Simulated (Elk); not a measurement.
An Elk run on SbAs with settings drawn from a wide range, so not all are converged; totals and levels move with the basis, and no second program has checked them. Theory: DFT, PBEsol, all-electron APW+lo, Dirac cores, scalar-relativistic bands in Elk 11.2.3 with local patches. Elk's input is in atomic units.

Command: `OMP_NUM_THREADS=1 elk` The run took 2.9 min on 1 thread of Arm Neoverse N1 (shared host), peak memory 0.11 GiB.

```
tasks
  0
  110
  115
  10
  21
  33
  43
  53

xctype
  22

rgkmax
  5.5

gmaxvr
  16

lmaxapw
  8

lmaxo
  8

lmaxi
  2

nrmtscf
  2.5

nempty
  8

epspot
  1e-06

epsengy
  1e-05

maxscl
  60

swidth
  0.0005

stype
  1

lradstp
  4

mixtype
  1

hmaxvr
  4

tforce
  .true.

sppath
  './'

avec
  3.90238356727 2.25304220302 7.00370649081
  -3.90238356727 2.25304220302 7.00370649081
  0.00000000000 -4.50608440606 7.00370649081

atoms
  2
  'Sb.in'
  1
  0.500000000000 0.500000000000 0.500000000000   0.000 0.000 0.000
  'As.in'
  1
  0.000000000000 0.000000000000 0.000000000000   0.000 0.000 0.000

ngridk
  10 10 10

wplot
  120 100 1
  -0.55 0.3

plot1d
  9 30
  0.0000000000 0.0000000000 0.0000000000
  0.5000000000 0.5000000000 0.5000000000
  0.7643424795 0.2356575205 0.5000000000
  0.5000000000 -0.2356575205 0.2356575205
  0.5000000000 -0.0000000000 0.0000000000
  0.0000000000 0.0000000000 0.0000000000
  0.3678287602 -0.3678287602 -0.0000000000
  0.6321712398 -0.0000000000 0.3678287602
  0.5000000000 -0.0000000000 0.5000000000

plot3d
  0 0 0
  1 0 0
  0 1 0
  0 0 1
  23 23 23
```

Muffin-tin radii in the species files: As 2.16, Sb 2.34 bohr.

The geometry is COD entry 9001315, unchecked; take it as a test cell. The listed cell was then made from it by scaling, straining or moving an atom.

Spin–orbit coupling is left out, though it moves levels of the heavy atoms by tenths of an eV or more.

What does the run give?

It converged; total energy -8740.2252 Ha, charge error 0.0037 e; sphere charges Sb1 48.12, As2 30.63 e; gap none; Sb1 core levels 1s 30264.9, 2s 4600.3, 2p1/2 4304.0, 2p3/2 4052.4, 3s 897.9, 3p1/2 776.8, 3p3/2 730.4, 3d3/2 516.3, 3d5/2 506.7, 4s 143.9, 4p1/2 102.9, 4p3/2 94.3 eV below the Fermi level; 22 SCF iterations.
